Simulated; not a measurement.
# LiTiO2 (R-3m): equation of state

Aim: energy against volume of LiTiO2 in PBE, for its equilibrium volume and stiffness.

Everything below comes from runs of the program. Logs are shortened: lines on timing, memory, paths and dates and some standing lists are left out, and cuts for length are marked.

### 1 The crystal as given

The structure is trigonal, space group R-3m (No. 166). The conventional cell has a = 2.916 Å, b = 2.916 Å, c = 15.035 Å, α = 90.00°, β = 90.00°, γ = 120.00°. Ti (site symmetry -3m) is surrounded by 6 O at 2.06 Å. Around O (site symmetry 3m) lie 3 Ti at 2.06 Å and 3 Li at 2.14 Å. Li (site symmetry -3m) is surrounded by 6 O at 2.14 Å.

The cell comes from a database or a generator and needn't be the stable form of this composition.

### 2 Single point, PBE, 8.68 Å³/atom (volume scaled by 0.94)

The input, input.yaml:

```yaml
crystal:
  lattice:
    - [1.4284481283, 0.8247149114, 4.9094787285]
    - [-1.4284481283, 0.8247149114, 4.9094787285]
    - [0.0, -1.6494298228, 4.9094787285]
  atoms:
    - { symbol: Ti, position: [0.0, 0.0, 0.0] }
    - { symbol: O, position: [0.74599, 0.74599, 0.74599] }
    - { symbol: O, position: [0.25401, 0.25401, 0.25401] }
    - { symbol: Li, position: [0.5, 0.5, 0.5] }
hamiltonian:
  xc: pbe
  pseudopotentials: { kind: paw }
kpoints:
  mp_grid: { grid: [11, 11, 11] }
scf:
  occupations: { method: fermi_dirac, width: 0.05 }
output:
  forces: true
  stress: true
  eigenvalues: true
  write_density: true
  write_potential: true
  elf: true
  volumetric_format: npy
```

Potentials or basis: built-in PAW.

Run with:

```console
$ dft run input.yaml --threads 2 --pin off --max-ram 5120MiB --backend cpu --events-out ev --progress --plain --runs-dir out
```

Output:

```text
Warning: RAYON_NUM_THREADS=2 ignored (pool sized by the plan → 2); use --threads N
basis.fft_grid_basis auto: the FFT boxes are laid along the combinations [[1, -1, 0], [0, 1, 0], [0, -1, 1]] of the cell's own vectors, 2.857, 5.179 and 2.857 Å long. The dense box has 20×36×20 points. Along the cell's own vectors, as sized, it would have 36×36×36, 3.24 times as many. Of the 12 symmetry operations that the crystal satisfies within crystal.symmetry.tolerance (time reversal apart; of a slab, those that keep its plane) the dense box along the cell's own vectors carries 12, and the one as laid loses 8 of those. basis.fft_grid_basis: typed keeps the cell's own vectors: state it where this run's energies or levels are differenced outside the engine with another run's, or held beside a run that keeps those vectors. Those combinations have planes normal to reciprocal vector 3, as the cell's own vectors have. Each planar average written beside output.write_density, output.write_potential has a row for each plane of the box: 20. The volumetric files lie along those combinations, not along the cell's own vectors: a cube or XSF file states them, and fields.json those of NumPy files.
Engine: dft, x86_64-unknown-linux-gnu
Pseudopotentials: kind: paw
Pseudopotential: Ti, paw, valence charge 12, recommended cutoff 420 eV (normal), Ti.paw
Pseudopotential: O, paw, valence charge 6, recommended cutoff 420 eV (normal), O.paw
Pseudopotential: Li, paw, valence charge 3, recommended cutoff 420 eV (normal), Li.paw
Functional definition: PBE
  parameter kappa = 0.804
  parameter beta = 0.06672455060314922
  exchange = pbe_x(kappa = kappa, mu = beta*pi^2/3)
  correlation = pbe_c(beta = beta)
Crystal: 4 atoms, lattice volume = 34.702 Å³
Basis set: ecut = 420 eV, 671 PW (Γ), FFT grids on a1−a2, a2, −a2+a3, exchange–correlation on 40×72×40 points (8 copies of the dense FFT grid, shifted against one another)
Bands: 18, of which v1, the nominal top of the filled ones, is band 14 counted from 1 (13 counted from 0)
Symmetry: 12 space group operations
Space group: R-3m (ITA 166), of the structure as read, at distance tolerance 3.3e-5 Å
k-points: 146 of 1331
Non-local potential: Ti, projectors of the file, l = 0: 3, l = 1: 2, l = 2: 3, l = 3: 1
Non-local potential: O, projectors of the file, l = 0: 2, l = 1: 2, l = 2: 1
Non-local potential: Li, projectors of the file, l = 0: 3, l = 1: 2, l = 2: 1
PAW form: soft (Blöchl's): semilocal exchange-correlation on the pseudo side does not see the compensation charge
PAW one-centre angular grid: Ti, 590 points (default); XC on 64 Gauss nodes
PAW one-centre angular grid: O, 110 points (default); XC on 64 Gauss nodes
PAW one-centre angular grid: Li, 110 points (default); XC on 64 Gauss nodes
Initial density: superposition of atomic densities (neutral atoms: chi_scale 0, normalization atom), corrected by the library's trained network
Initial wavefunctions: pseudopotential atomic-orbital guess
Functional: x = pbe(κ = 0.804, μ = 0.2195149727645171), c = pbe(β = 0.06672455060314922)
SCF iter   1: F=—  HF=-3844.659596 eV  |F-HF|=—  |Δ(HF+E_count)|=         —  Δρ=3.60e-3  dr2=6.03e-3  ethr=1.77e-3  ⟨swp⟩=4.8  Hψ=10719  notcnv=0
preconditioner: auto → Kerker (q_TF=auto, 2.617 Å⁻¹)  [metal: Δε(μ)=0.035 eV  Ē_g=11.159 eV  σ=0.050 eV  W_gap=0.17  n_scr=10 (ndim 8)  ℏωp=26.0 eV  f_vac=0.000  D(μ)=1.89/eV (n_scr^D=22)]
SCF iter   2: F=—  HF=-3844.659115 eV  |F-HF|=—  |Δ(HF+E_count)|=   4.81e-4  Δρ=2.02e-3  dr2=2.48e-3  ethr=2.23e-5  ⟨swp⟩=1.5  Hψ=4037  notcnv=0
SCF iter   3: F=—  HF=-3844.658668 eV  |F-HF|=—  |Δ(HF+E_count)|=   4.47e-4  Δρ=4.05e-4  dr2=1.88e-4  ethr=9.20e-6  ⟨swp⟩=2.0  Hψ=3544  notcnv=0
SCF iter   4: F=—  HF=-3844.658617 eV  |F-HF|=—  |Δ(HF+E_count)|=   5.13e-5  Δρ=1.58e-4  dr2=7.26e-6  ethr=6.97e-7  ⟨swp⟩=2.0  Hψ=3573  notcnv=0
SCF iter   5: F=—  HF=-3844.658589 eV  |F-HF|=—  |Δ(HF+E_count)|=   2.80e-5  Δρ=5.56e-5  dr2=1.36e-6  ethr=2.69e-8  ⟨swp⟩=2.3  Hψ=3891  notcnv=0
SCF iter   6: F=—  HF=-3844.658589 eV  |F-HF|=—  |Δ(HF+E_count)|=   3.04e-7  Δρ=1.55e-5  dr2=1.85e-7  ethr=5.05e-9  ⟨swp⟩=2.2  Hψ=4478  notcnv=0
SCF iter   7: F=-3844.658589 eV  HF=-3844.658589 eV  |F-HF|=1.38e-10  |Δ(HF+E_count)|=   4.07e-8  Δρ=4.86e-6  dr2=8.27e-9  ethr=3.70e-10  ⟨swp⟩=8.0  Hψ=14000  notcnv=0
SCF 1 converged in 7 iterations: F = -3844.658589 eV  dr2 = 8.27e-9
SCF converged after 7 iterations
Free energy (F): -3844.658589 eV
Harris-Foulkes:  -3844.658589 eV  (|F-HF|=1.38e-10)
Internal energy: -3844.643302 eV  (E = F + TS)
E sigma→0 (E₀):  -3844.650945 eV
Entropy (-TS):   -0.015287 eV (-3.822 meV/atom)
Fermi energy:    12.622040 eV
--- Per-component energies (eV) ---
  E_band       = -225.898236
  E_kinetic    = 653.033039
  E_local      = -1674.285416  (includes V_loc(G=0)·N_el)
  E_nonlocal   = 69.276545
  E_hartree    = 654.941843
  E_xc         = -259.559116
  E_vxc        = -329.261491  (∫ρ·V_xc dr)
  E_paw        = -1384.719543  (= ΣΔE_a)
  E_vpaw       = -254.547023  (= ΣTr[D̂ρ^β])
  E_aug_tail   = 0.005108  (compensation charges beyond the density's cutoff)
  E_ewald      = -1903.335762
  E_smearing   = -0.015287  (= −TS)
  E_closure    = -0.000000  (closes the sum)
  Σ components = -3844.658589   (vs F -3844.658589, Δ=0.00e0)
--- Forces (eV/Å), atoms counted from 1 ---
  atom   1  Ti    -0.00000000     0.00000000     0.00000000
  atom   2  O     -0.00000000     0.00000000     0.62304061
  atom   3  O     -0.00000000    -0.00000000    -0.62304061
  atom   4  Li    -0.00000000     0.00000000    -0.00000000
  max |Σ_I F_I| component: 1.11e-16 eV/Å
--- Stress (GPa, compression-positive) ---
       11.949815       0.000000       0.000000
        0.000000      11.949815       0.000000
        0.000000       0.000000      10.581992
  P = ⅓ Tr σ = 11.4939 GPa (114.939 kbar)
--- Band table (eV; the first three rows and the last of 146) ---
  k-point 0: bands = ["-45.5473", "-33.5803", "-21.9012", "-21.5346", "-21.5346", "-8.3549", "-6.9868", "4.4101", "6.7489", "6.7489", "8.4829", "8.9191", "8.9191", "12.9597", "12.9597", "13.3481", "15.8873", "15.8873"]
  k-point 1: bands = ["-45.5380", "-33.5778", "-21.8840", "-21.6020", "-21.5475", "-8.2500", "-7.0085", "4.5512", "6.4929", "6.7859", "8.4778", "8.6010", "8.7784", "12.9107", "13.1273", "13.4079", "15.6851", "15.9005"]
  k-point 2: bands = ["-45.5129", "-33.5710", "-21.8397", "-21.7769", "-21.5821", "-7.9730", "-7.0601", "4.9188", "6.0872", "6.8519", "7.4487", "8.4884", "8.5718", "12.6988", "13.5208", "13.6605", "15.5406", "15.9549"]
  k-point 145: bands = ["-45.5379", "-33.5782", "-21.8843", "-21.6021", "-21.5476", "-8.0660", "-7.2407", "5.6256", "6.1370", "6.8476", "7.5257", "8.3696", "8.6822", "12.9017", "13.1434", "13.5474", "15.6696", "15.8980"]
```

It took 3.2 s on 2 threads of Intel Xeon at 2.70GHz, shared host; peak memory 0.41 GiB.

What came out:

```
Free energy            : -3844.6586 eV
Pressure               : 11.5 GPa
Largest force          : 0.623 eV/Å
Band gap on the k mesh : none (metal or under the smearing width)
```

Caveat: the pressure holds a Pulay correction of +0.7 GPa for the finite cutoff; an odd number of electrons without spin polarisation forces a metal; a magnetic or distorted state may lie lower; semilocal functionals often make such compounds metallic where correlation or magnetic order opens a gap, which also shifts bond lengths.

[end of part 1 of 2]
